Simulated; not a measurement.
Relaxed bulk ZrCl:

```cif
data_structure
_symmetry_space_group_name_H-M 'P 1'
_symmetry_Int_Tables_number 1
_cell_length_a 9.0665
_cell_length_b 9.0665
_cell_length_c 9.0665
_cell_angle_alpha 21.645
_cell_angle_beta 21.645
_cell_angle_gamma 21.645
_cell_volume 88.85
loop_
_atom_site_label
_atom_site_type_symbol
_atom_site_fract_x
_atom_site_fract_y
_atom_site_fract_z
_atom_site_occupancy
Zr1 Zr 0.12202 0.12202 0.12202 1
Zr2 Zr 0.87798 0.87798 0.87798 1
Cl1 Cl 0.38990 0.38990 0.38990 1
Cl2 Cl 0.61010 0.61010 0.61010 1
```

Miller indices refer to the conventional cell of R-3m (No. 166), a = 3.405 Å, b = 3.405 Å, c = 26.552 Å, α = 90.00°, β = 90.00°, γ = 120.00°.

The (001) slab of 8 planes, 14.7 Å thick with 15 Å of vacuum as cut; outer planes Cl (top) and Cl (bottom).

The calculation used DFT PBE+D3(BJ), scalar-relativistic, plane waves, PAW. Cutoff 420 eV; k points 12×12×1 on the computed 8-atom cell (Γ-centred); Gaussian smearing, width 0.10 eV; no spin polarisation. The cell repeats along c with a dipole correction in the vacuum.

With the atoms at the bulk's places:

```
Surface energy (mean of both faces) : 0.17 J/m²
Work function                       : 3.83 eV
```

Task: What changes when all atoms relax within this surface cell and its symmetry?

Result: The energy changes by under 0.001 J/m² a face, and the largest move is 0.02 Å.

* Surface energy (mean of both faces): 0.17 J/m²
* Work function: 3.85 eV

```csv
plane (bottom to top),atoms,"spacing to next, bulk (Å)",relaxed (Å),change (%)
1,Cl,1.738,1.745,+0.4
2,Zr,2.371,2.375,+0.2
3,Zr,1.738,1.738,0.0
4,Cl,3.004,3.022,+0.6
5,Cl,1.738,1.738,0.0
6,Zr,2.371,2.375,+0.2
7,Zr,1.738,1.745,+0.4
8,Cl,,,
```

Wall-clock times, where recorded: PBE+D3(BJ) single point (2 runs, 4 to 8 atoms), 22 s each; PBE+D3(BJ) relaxation (8 atoms), 93 s; PBE+D3(BJ) cell relaxation (4 atoms), 4 min. They ran on one thread (processor not recorded). Each time covers all that its run computed. The program was a development build.
